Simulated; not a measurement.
# SbAs: a single-point run

Wanted: a converged single-point run for SbAs, and a check of what comes out. The structure is shown as the input types it.

Method: density functional or hybrid calculation with the settings of its input, plane waves (as first typed).

4 further runs of the same task are left out: 1 for a known fault of the program, 3 that didn't finish.

## (1) The structure to begin with

It takes space group R-3m (No. 166, trigonal). The conventional cell has a = 4.086 Å, b = 4.086 Å, c = 10.150 Å, α = 90.00°, β = 90.00°, γ = 120.00°. Sb (site symmetry -3m) is surrounded by 6 As at 2.90 Å. As (site symmetry -3m) is surrounded by 6 Sb at 2.90 Å.

Structure file:

```xyz
2
Lattice="2.0431 1.1796 3.3833 -2.0431 1.1796 3.3833 0.0000 -2.3592 3.3833" Properties=species:S:1:pos:R:3 pbc="T T T"
Sb    0.0000    0.0000    5.0750
As    0.0000    0.0000    0.0000
```

## (2) Input and run

File input.yaml:

```yaml
crystal:
  lattice:
    - [2.0430915074, 1.1795794318, 3.3833100908]
    - [-2.0430915074, 1.1795794318, 3.3833100908]
    - [0.0, -2.3591588635, 3.3833100909]
  atoms:
    - { symbol: Sb, position: [0.5, 0.5, 0.5] }
    - { symbol: As, position: [0.0, 0.0, 0.0] }
kpoints:
  mp_grid: { grid: [6, 6, 6] }
hamiltonian:
  xc: pbe
scf:
  occupations: { method: fermi_dirac, width: 0.02 }
  n_extra_bands: 4
  max_iter: 51
output:
  forces: true
  stress: true
  eigenvalues: true
basis:
  ecutwfc: 120
```

Started as:

```console
$ dft run input.yaml --threads 4 --pin off --max-ram 3686MiB --backend cpu --events-out ev --progress --plain --runs-dir out
```

**Question.** How will this run end, and is anything wrong with its input?

This run ends as converged, with warnings (cutoff below recommended). It gives a pressure of 44 GPa, which is large; a structure far from rest gives such values too, whatever the setting.

The suspect setting: basis.ecutwfc is 120. The cutoff lies far under what these potentials need. The potentials' recommended cutoff is 420 eV.

To check: delete basis.ecutwfc (the default then holds).

Run times: of two timed runs behind this (inputs of 2 atoms), the shorter took 0.66 s of wall time and the longer 0.72 s, on 4 threads (processor not recorded). Among them: PBE single point, 0.72 s. The program was a development build.
